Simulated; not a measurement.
# V2N: a relaxation

The task: find the equilibrium cell of V2N.

Program: an electronic-structure code. Level of theory: DFT PBE, scalar-relativistic, plane waves, PAW. These are calculated values, not measurements.

**1. The structure to begin with**

The structure is trigonal, space group P-31m (No. 162). The conventional cell has a = 4.887 Å, b = 4.887 Å, c = 4.526 Å, α = 90.00°, β = 90.00°, γ = 120.00°. V (site symmetry m) is surrounded by 3 N at 1.99 Å. N (site symmetry -3m) is surrounded by 6 V at 1.99 Å. N (site symmetry 32) is surrounded by 6 V at 1.99 Å.

As a file:

```
V N
1.0
     4.88722    0.00000    0.00000
    -2.44361    4.23246    0.00000
     0.00000    0.00000    4.52632
V N
6 3
Cartesian
  3.2363 0.0000 3.4192
  1.6182 2.8027 1.1071
  -0.8254 1.4297 1.1071
  -1.6182 2.8027 3.4192
  0.8254 1.4297 3.4192
  1.6509 0.0000 1.1071
  0.0000 0.0000 0.0000
  0.0000 2.8216 2.2632
  2.4436 1.4108 2.2632
```

Source of the structure: the Materials Project (structure only).

**2. Quick check of gap, pressure and forces**

input.yaml

```yaml
crystal:
  lattice:
    - [4.8872190803, 0.0, 0.0]
    - [-2.4436095402, 4.2324558774, 0.0]
    - [0.0, 0.0, 4.52632296]
  atoms:
    - { symbol: V, position: [0.66220112, 0.0, 0.75541129], spin: 2.0 }
    - { symbol: V, position: [0.66220112, 0.66220112, 0.24458871], spin: 2.0 }
    - { symbol: V, position: [0.0, 0.33779888, 0.24458871], spin: 2.0 }
    - { symbol: V, position: [0.0, 0.66220112, 0.75541129], spin: 2.0 }
    - { symbol: V, position: [0.33779888, 0.33779888, 0.75541129], spin: 2.0 }
    - { symbol: V, position: [0.33779888, 0.0, 0.24458871], spin: 2.0 }
    - { symbol: "N", position: [0.0, 0.0, 0.0] }
    - { symbol: "N", position: [0.33333333, 0.66666667, 0.5] }
    - { symbol: "N", position: [0.66666667, 0.33333333, 0.5] }
basis:
  ecutwfc: 420
kpoints:
  mp_grid: { grid: [6, 6, 4] }
hamiltonian:
  xc: pbe
scf:
  occupations: { method: gaussian, width: 0.1 }
  lower_state_search: "off"
output:
  forces: true
  stress: true
  eigenvalues: true
  populations: true
magnetization:
  spin_polarized: true
```

The run is started by

```bash
> dft run input.yaml --threads 2 --pin off --max-ram 5120MiB --backend cpu --events-out ev --progress --plain --runs-dir out
```

Output (excerpt; [...] marks lines left out):

```text
[...]
SCF converged after 18 iterations
Magnetization: 0.0000 μB (46.5000 up, 46.5000 down)
Absolute magnetization: 0.0000 μB (∫|ρ↑−ρ↓|, with the PAW one-centre terms)
Spin contamination: 0.0000 ħ² per cell (⟨S²⟩ above its minimum at these occupations)
[...]
Free energy (F): -18635.274296 eV
[...]
E sigma→0 (E₀):  -18635.261662 eV
Entropy (-TS):   -0.025268 eV (-2.808 meV/atom)
Fermi energy:    17.439400 eV
[...]
--- Forces (eV/Å), atoms counted from 1 ---
  atom   1  V      0.11083743     0.00000000    -0.10177597
  atom   2  V      0.05541872     0.09598803     0.10177597
  atom   3  V      0.05541872    -0.09598803     0.10177597
[...]
  atom   7  N     -0.00000000     0.00000000     0.00000000
  atom   8  N     -0.00000000    -0.00000000     0.00000000
[...]
--- Stress (GPa, compression-positive) ---
        2.036213       0.000000       0.000000
        0.000000       2.036213      -0.000000
        0.000000      -0.000000       1.652724
  P = ⅓ Tr σ = 1.9084 GPa (19.084 kbar)
--- Band table (eV; the first three rows and the last of 48) ---
[...]
--- Löwdin populations: 9 sites ---
  site symbol       q [e]    m [muB]
     0      V     12.5036     0.0000
     1      V     12.5036     0.0000
     2      V     12.5036     0.0000
     3      V     12.5036     0.0000
     4      V     12.5036     0.0000
     5      V     12.5036     0.0000
     6      N      5.7248    -0.0000
     7      N      5.7347     0.0000
     8      N      5.7347     0.0000
  spilling = 0.008430 (of n_electrons = 93.000000)
```

It took 31 s on 2 threads of Intel Xeon at 2.70GHz, shared host; peak memory 0.56 GiB.

Per atom:

```csv
atom,Löwdin electrons
V1,12.50
V2,12.50
V3,12.50
V4,12.50
V5,12.50
V6,12.50
N7,5.72
N8,5.73
N9,5.73
```

The Löwdin counts miss 0.78 of the 93 electrons, which the atomic orbitals do not span, so they are no charges.

Read-out: pressure 1.9 GPa, largest force 0.15 eV/Å, gap on this mesh none (metal). The gap decides the next run's mesh: 12×12×8 points.

(Part 1 of 3 ends here.)
